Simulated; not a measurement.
**ZrO2, one structure, two calculations**

Cell: a COD entry, its atoms then relaxed with PBE in this cell.

Space group Pca2_1 (No. 29); a = 5.2600, b = 5.0680, c = 5.0770 Å.

```csv
site,Wyckoff,site symmetry,x,y,z
Zr,4a,1,0.9690,0.7329,0.7535
O5,4a,1,0.6315,0.9287,0.8894
O9,4a,1,0.7672,0.4610,0.0011
```

One atom of each set is listed.

First run. Method: Kohn–Sham DFT, PBE, plane waves and PAW, scalar-relativistic, 420 eV cutoff, Γ-centred 6×6×6 k-points, Fermi–Dirac smearing 0.02 eV.

```
site  V_zz (10²¹ V/m²)     η
  Zr              4.42  0.82
  O5             -2.53  0.65
  O9              2.09  0.23
```

Second run. The same atoms and settings, except that spin–orbit coupling is included (fully relativistic PAW files).

Problem. Given the first result, estimate the second.

Solution. 

```tsv
site	V_zz	η	change of V_zz
Zr	4.43	0.82	+0.01
O5	-2.53	0.65	0.00
O9	2.09	0.23	0.00
```

No V_zz moves by more than 0.01.

At this cell the PBE pressure is 6 GPa, so with PBE the cell would grow if it were relaxed.

Of two timed runs behind this (inputs of 12 atoms), the shorter needed 15 s of wall time and the longer 42 s, on 4 threads of AMD EPYC 9R45 (Zen 5). The hosts were shared with other jobs. The program was a development build.
